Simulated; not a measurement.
# V2O5: an SCF session, part 2 of 3

Wanted: energy, forces and, where spin is on, moments of V2O5 in this cell. V2O5 is taken in its deposited structure (space group Pmmn), 14 atoms in the cell. Source: COD entry 9012221.

DFT PBE+U, PAW, plane waves, scalar-relativistic; U − J = 6.1 eV on V d. Earlier steps stand in the parts before.

### Step 4. Iteration limit raised to 200

File input.yaml:

```yaml
crystal:
  lattice:
    - [3.571, 0.0, 0.0]
    - [0.0, 11.544, 0.0]
    - [0.0, 0.0, 4.383]
  atoms:
    - { symbol: V, position: [0.0, 0.35123, 0.8914], spin: 2.0 }
    - { symbol: V, position: [0.0, 0.64877, 0.8914], spin: 2.0 }
    - { symbol: V, position: [0.5, 0.85123, 0.1086], spin: 2.0 }
    - { symbol: V, position: [0.5, 0.14877, 0.1086], spin: 2.0 }
    - { symbol: O, position: [0.0, 0.1809, 0.0028] }
    - { symbol: O, position: [0.0, 0.8191, 0.0028] }
    - { symbol: O, position: [0.5, 0.6809, 0.9972] }
    - { symbol: O, position: [0.5, 0.3191, 0.9972] }
    - { symbol: O, position: [0.0, 0.3545, 0.5303] }
    - { symbol: O, position: [0.0, 0.6455, 0.5303] }
    - { symbol: O, position: [0.5, 0.8545, 0.4697] }
    - { symbol: O, position: [0.5, 0.1455, 0.4697] }
    - { symbol: O, position: [0.0, 0.5, 0.9992] }
    - { symbol: O, position: [0.5, 0.0, 0.0008] }
magnetization:
  spin_polarized: true
hamiltonian:
  xc: pbe
  pseudopotentials: { kind: paw }
  hubbard: { sites: [{ species: V, l: d, u_eff: 6.1 }] }
basis:
  ecutwfc: 420
kpoints:
  mp_grid: { grid: [6, 2, 5] }
scf:
  occupations: { method: fermi_dirac, width: 0.05 }
  lower_state_search: "off"
  max_iter: 200
output:
  forces: true
  stress: true
```

On the command line:

```sh
> dft run input.yaml --threads 2 --pin off --max-ram 5120MiB --backend cpu --events-out ev --progress --plain --runs-dir out
```

What it wrote:

```text
[... 24 lines as in an earlier run ...]
Starting moments: Σ|m| = 8 μB on 4 of 14 sites
[... 2 lines as in an earlier run ...]
SCF iter   1: F=—  HF=-17303.850262 eV  |F-HF|=—  |Δ(HF+E_count)|=         —  Δρ=8.20e-2 (↑6.08e-2 ↓8.20e-2)  dr2=1.46e1  dr2_m=5.90e0  M=0.025 μB ∫|m|=8.143 μB  β_m=0.30  ethr=3.10e-3  ⟨swp⟩=5.9  Hψ=12458  notcnv=0  defer=2
[... 2 lines as in an earlier run ...]
SCF iter   2: F=—  HF=-17303.449811 eV  |F-HF|=—  |Δ(HF+E_count)|=   4.00e-1  Δρ=5.61e-2 (↑4.71e-2 ↓5.61e-2)  dr2=4.52e0  dr2_m=3.45e0  M=0.000 μB ∫|m|=6.948 μB  β_m=0.30  ethr=3.10e-3  ⟨swp⟩=2.0  Hψ=5901  notcnv=0  defer=514
SCF iter   3: F=—  HF=-17303.619314 eV  |F-HF|=—  |Δ(HF+E_count)|=   1.70e-1  Δρ=3.98e-2 (↑3.14e-2 ↓3.98e-2)  dr2=1.95e0  dr2_m=1.76e0  M=0.000 μB ∫|m|=6.763 μB  β_m=0.30  ethr=3.10e-3  ⟨swp⟩=2.2  Hψ=5051  notcnv=0  defer=514
SCF iter   4: F=—  HF=-17303.860657 eV  |F-HF|=—  |Δ(HF+E_count)|=   2.41e-1  Δρ=2.96e-2 (↑2.96e-2 ↓2.60e-2)  dr2=3.93e-1  dr2_m=1.17e0  M=0.000 μB ∫|m|=5.961 μB  β_m=0.30  ethr=1.74e-3  ⟨swp⟩=2.5  Hψ=5014  notcnv=0  defer=514
SCF iter   5: F=—  HF=-17304.205550 eV  |F-HF|=—  |Δ(HF+E_count)|=   3.45e-1  Δρ=2.40e-2 (↑2.40e-2 ↓1.95e-2)  dr2=1.09e-1  dr2_m=7.53e-1  M=0.000 μB ∫|m|=5.462 μB  β_m=0.30  ethr=3.51e-4  ⟨swp⟩=2.2  Hψ=5516  notcnv=0  defer=501
SCF iter   6: F=—  HF=-17304.478224 eV  |F-HF|=—  |Δ(HF+E_count)|=   2.73e-1  Δρ=1.79e-2 (↑1.60e-2 ↓1.79e-2)  dr2=2.13e-2  dr2_m=4.72e-1  M=0.000 μB ∫|m|=5.108 μB  β_m=0.30  ethr=9.74e-5  ⟨swp⟩=2.4  Hψ=5422  notcnv=0  defer=501
SCF iter   7: F=—  HF=-17304.650959 eV  |F-HF|=—  |Δ(HF+E_count)|=   1.73e-1  Δρ=1.51e-2 (↑1.51e-2 ↓1.40e-2)  dr2=1.27e-2  dr2_m=3.50e-1  M=0.000 μB ∫|m|=4.680 μB  β_m=0.30  ethr=1.90e-5  ⟨swp⟩=2.3  Hψ=5053  notcnv=0  defer=501
SCF iter   8: F=—  HF=-17304.780041 eV  |F-HF|=—  |Δ(HF+E_count)|=   1.29e-1  Δρ=1.27e-2 (↑1.20e-2 ↓1.27e-2)  dr2=2.41e-3  dr2_m=2.51e-1  M=0.000 μB ∫|m|=4.354 μB  β_m=0.30  ethr=1.13e-5  ⟨swp⟩=2.1  Hψ=5091  notcnv=0  defer=501
SCF iter   9: F=—  HF=-17304.871899 eV  |F-HF|=—  |Δ(HF+E_count)|=   9.19e-2  Δρ=1.11e-2 (↑1.11e-2 ↓1.07e-2)  dr2=9.74e-4  dr2_m=1.97e-1  M=0.000 μB ∫|m|=4.023 μB  β_m=0.30  ethr=2.15e-6  ⟨swp⟩=2.4  Hψ=5563  notcnv=0  defer=501
Mixer restart at iter 9: flushing history
spin-set hold released at iteration 9 (site moments contracting): the magnetisation degrees of freedom join the quasi-Newton model from the next iteration; the mixer history was flushed
SCF iter  10: F=—  HF=-17304.941866 eV  |F-HF|=—  |Δ(HF+E_count)|=   7.00e-2  Δρ=1.02e-2 (↑1.02e-2 ↓9.37e-3)  dr2=2.26e-3  dr2_m=1.58e-1  M=0.000 μB ∫|m|=3.725 μB  β_m=0.31  ethr=8.70e-7  ⟨swp⟩=2.9  Hψ=5507  notcnv=0  defer=501
SCF iter  11: F=—  HF=-17305.121548 eV  |F-HF|=—  |Δ(HF+E_count)|=   1.80e-1  Δρ=7.57e-3 (↑4.72e-3 ↓7.57e-3)  dr2=1.52e-2  dr2_m=6.20e-2  M=0.000 μB ∫|m|=2.696 μB  β_m=0.58  ethr=8.70e-7  ⟨swp⟩=3.6  Hψ=8514  notcnv=0  defer=499
SCF iter  12: F=—  HF=-17305.236881 eV  |F-HF|=—  |Δ(HF+E_count)|=   1.15e-1  Δρ=4.70e-3 (↑4.70e-3 ↓2.25e-3)  dr2=1.68e-2  dr2_m=1.90e-2  M=0.000 μB ∫|m|=1.270 μB  β_m=0.73  ethr=8.70e-7  ⟨swp⟩=3.4  Hψ=9088  notcnv=0  defer=496
SCF iter  13: F=—  HF=-17305.266775 eV  |F-HF|=—  |Δ(HF+E_count)|=   2.99e-2  Δρ=1.97e-3 (↑1.02e-3 ↓1.97e-3)  dr2=2.96e-3  dr2_m=3.23e-3  M=0.000 μB ∫|m|=0.602 μB  β_m=0.87  ethr=8.70e-7  ⟨swp⟩=3.0  Hψ=7603  notcnv=0  defer=499
SCF iter  14: F=—  HF=-17305.277531 eV  |F-HF|=—  |Δ(HF+E_count)|=   1.08e-2  Δρ=1.72e-3 (↑1.72e-3 ↓7.91e-4)  dr2=9.27e-3  dr2_m=7.13e-4  M=-0.000 μB ∫|m|=0.199 μB  β_m=0.78  ethr=8.70e-7  ⟨swp⟩=3.0  Hψ=7385  notcnv=0  defer=499
SCF iter  15: F=—  HF=-17305.277413 eV  |F-HF|=—  |Δ(HF+E_count)|=   1.17e-4  Δρ=7.77e-4 (↑3.19e-4 ↓7.77e-4)  dr2=7.19e-4  dr2_m=3.82e-4  M=-0.000 μB ∫|m|=0.107 μB  β_m=0.89  ethr=8.70e-7  ⟨swp⟩=3.3  Hψ=6729  notcnv=0  defer=499
SCF iter  16: F=—  HF=-17305.278216 eV  |F-HF|=—  |Δ(HF+E_count)|=   8.03e-4  Δρ=2.03e-4 (↑1.47e-4 ↓2.03e-4)  dr2=4.48e-5  dr2_m=4.00e-5  M=-0.000 μB ∫|m|=0.048 μB  β_m=0.94  ethr=6.42e-7  ⟨swp⟩=2.0  Hψ=4871  notcnv=0  defer=499
SCF iter  17: F=—  HF=-17305.278354 eV  |F-HF|=—  |Δ(HF+E_count)|=   1.38e-4  Δρ=1.17e-4 (↑1.09e-4 ↓1.17e-4)  dr2=7.92e-5  dr2_m=1.46e-6  M=-0.000 μB ∫|m|=0.009 μB  β_m=0.74  ethr=4.00e-8  ⟨swp⟩=2.1  Hψ=6235  notcnv=0  defer=507
SCF iter  18: F=—  HF=-17305.278345 eV  |F-HF|=—  |Δ(HF+E_count)|=   8.96e-6  Δρ=3.92e-5 (↑3.92e-5 ↓2.94e-5)  dr2=8.72e-6  dr2_m=2.25e-7  M=0.000 μB ∫|m|=0.002 μB  β_m=0.87  ethr=4.00e-8  ⟨swp⟩=2.0  Hψ=4964  notcnv=0  defer=507
SCF iter  19: F=—  HF=-17305.278346 eV  |F-HF|=—  |Δ(HF+E_count)|=   1.35e-7  Δρ=1.61e-5 (↑1.34e-5 ↓1.61e-5)  dr2=1.47e-6  dr2_m=3.84e-8  M=0.000 μB ∫|m|=0.001 μB  β_m=0.84  ethr=7.79e-9  ⟨swp⟩=2.0  Hψ=4417  notcnv=0  defer=507
SCF iter  20: F=—  HF=-17305.278346 eV  |F-HF|=—  |Δ(HF+E_count)|=   8.80e-9  Δρ=6.33e-6 (↑6.33e-6 ↓5.93e-6)  dr2=2.45e-7  dr2_m=9.97e-9  M=0.000 μB ∫|m|=0.000 μB  β_m=0.92  ethr=1.32e-9  ⟨swp⟩=2.1  Hψ=4411  notcnv=0  defer=507
iter 21 did not close the SCF: its close was put off for a magnetic moment that had not settled (scf_convergence_deferred on its scf_iter line)
SCF iter  21: F=-17305.278346 eV  HF=-17305.278346 eV  |F-HF|=2.06e-8  |Δ(HF+E_count)|=   2.69e-8  Δρ=2.84e-6 (↑2.41e-6 ↓2.84e-6)  dr2=3.23e-8  dr2_m=1.94e-9  M=0.000 μB ∫|m|=0.000 μB  β_m=0.84  ethr=8.93e-11  ⟨swp⟩=3.8  Hψ=9178  notcnv=0
iter 22 did not close the SCF: its close was put off for a magnetic moment that had not settled (scf_convergence_deferred on its scf_iter line)
SCF iter  22: F=-17305.278346 eV  HF=-17305.278346 eV  |F-HF|=5.31e-10  |Δ(HF+E_count)|=   3.76e-9  Δρ=6.51e-7 (↑6.51e-7 ↓6.49e-7)  dr2=1.07e-9  dr2_m=4.51e-10  M=0.000 μB ∫|m|=0.000 μB  β_m=0.92  ethr=2.88e-11  ⟨swp⟩=1.8  Hψ=8600  notcnv=0
SCF iter  23: F=-17305.278346 eV  HF=-17305.278346 eV  |F-HF|=3.97e-10  |Δ(HF+E_count)|=   2.34e-9  Δρ=3.73e-7 (↑3.35e-7 ↓3.73e-7)  dr2=6.05e-10  dr2_m=6.27e-11  M=0.000 μB ∫|m|=0.000 μB  ethr=1.00e-12  ⟨swp⟩=1.0  Hψ=9466  notcnv=0
WARN: the starting moments were not kept: the SCF closed with an absolute magnetisation of 3.7e-5 μB, where they sum to 8 μB in size (4 sites). That is at most 0.1 of that sum. Measured as dr2_m measures the in/out step, that magnetisation stands 1.5e-10 eV from none, at or under the dr2_threshold of 1.0e-7 eV: it is no larger than a step whose dr2_m would equal this threshold. The system may hold no moment; this SCF shows only that its start led to no more than that. To try another start: raise the starting moments (crystal.atoms[].spin, magnetization.per_species, magnetization.initial_magnetization, or on a non-collinear deck that types none of these the spinor_matrix: blocks that start its atoms; where the total moment is fixed, keep their sum and leave initial_magnetization as it is; typed ones take the place of any that the run laid by itself, positive ones on a crystal's lanthanoids without a Hubbard term where scf.initial_density.shell_occupations: [] is typed) or, if the notice of its spin-set hold's release reads "site moments contracting" or "site moments show no strong build", lengthen the hold (scf.mixing.spin_hold: { on: { confirm: 4 } }). Each may lead to a state that holds a moment. A second SCF, from the converged charge density, with the starting moments and any scf.initial_density.shell_occupations laid on it anew, would have followed, and was not run: the deck does not ask for one (magnetization.retry_lost_moments is false, the default). To let it run, set magnetization.retry_lost_moments: true and run the deck again, where that key's refused combinations let it; where memory then withholds it, that run's warning says so.
SCF 1 converged in 23 iterations: F = -17305.278346 eV  dr2 = 6.05e-10
SCF converged after 23 iterations
Magnetization: 0.0000 μB (56.0000 up, 56.0000 down)
Absolute magnetization: 0.0000 μB (∫|ρ↑−ρ↓|, with the PAW one-centre terms)
Spin contamination: 0.0000 ħ² per cell (⟨S²⟩ above its minimum at these occupations)
Per-site moments (μB) at R_I (Å): [(1.1517672050247665e-7, 0.6530499561010158), (1.1517672046562655e-7, 0.6530499561010158), (1.1517672056153814e-7, 0.6530499561010158), (1.1517672042227103e-7, 0.6530499561010158), (-3.1386300896512775e-7, 0.776182197140444), (-3.1386300909695186e-7, 0.7761821971404439), (-3.138630090899638e-7, 0.776182197140444), (-3.138630089792722e-7, 0.7761821971404439), (-2.0838517594051372e-7, 0.6530499561010158), (-2.0838517593616243e-7, 0.6530499561010158), (-2.0838517587703999e-7, 0.6530499561010158), (-2.0838517591850354e-7, 0.6530499561010158), (4.5838428174383964e-7, 0.7347492479345279), (4.5838428169437116e-7, 0.7347492479345279)]
Free energy (F): -17305.278346 eV
Harris-Foulkes:  -17305.278346 eV  (|F-HF|=3.97e-10)
Internal energy: -17305.278346 eV  (E = F + TS)
E sigma→0 (E₀):  -17305.278346 eV
Fermi energy:    5.661278 eV
--- Per-component energies (eV) ---
  E_band       = -1438.295535
  E_kinetic    = 3086.904589
  E_local      = -11244.281807  (includes V_loc(G=0)·N_el)
  E_nonlocal   = 267.190674
  E_hartree    = 4576.586394
  E_xc         = -1256.423571
  E_vxc        = -1597.876303  (∫ρ·V_xc dr)
  E_hubbard    = 25.483115  (on-site DFT+U / exact-exchange correction)
  E_vhub       = 13.048831  (the Hubbard potential's part of the band-sum identity)
  E_paw        = -6011.651787  (= ΣΔE_a)
  E_vpaw       = -1116.478474  (= ΣTr[D̂ρ^β])
  E_aug_tail   = 0.025127  (compensation charges beyond the density's cutoff)
  E_ewald      = -6749.111080
  E_smearing   = -0.000000  (= −TS)
  E_closure    = 0.000000  (closes the sum)
  Σ components = -17305.278346   (vs F -17305.278346, Δ=0.00e0)
--- Forces (eV/Å), atoms counted from 1 ---
  atom   1  V      0.00000000     0.03639048    -0.08011356
  atom   2  V      0.00000000    -0.03639048    -0.08011356
  atom   3  V     -0.00000000     0.03639048     0.08011356
  atom   4  V     -0.00000000    -0.03639048     0.08011356
  atom   5  O     -0.00000000     0.10350825    -0.11837351
  atom   6  O     -0.00000000    -0.10350825    -0.11837351
  atom   7  O      0.00000000     0.10350825     0.11837351
  atom   8  O      0.00000000    -0.10350825     0.11837351
  atom   9  O      0.00000000    -0.02429712    -0.21890258
  atom  10  O      0.00000000     0.02429712    -0.21890258
  atom  11  O     -0.00000000    -0.02429712     0.21890258
  atom  12  O     -0.00000000     0.02429712     0.21890258
  atom  13  O      0.00000000    -0.00000000     0.18184926
  atom  14  O     -0.00000000     0.00000000    -0.18184926
  max |Σ_I F_I| component: 1.73e-17 eV/Å
--- Stress (GPa, compression-positive) ---
        4.926675       0.000000       0.000000
        0.000000       3.321487       0.000000
        0.000000       0.000000       3.859010
  P = ⅓ Tr σ = 4.0357 GPa (40.357 kbar)
Occupation matrices written to <dir>
```

It took 23 s on 2 threads of Intel Xeon 6975P-C (Granite Rapids), shared host; peak memory 0.95 GiB.

This works: 23 iterations, non-magnetic, a gap of 2.70 eV on the k-mesh.

(Part 2 of 3 ends here.)
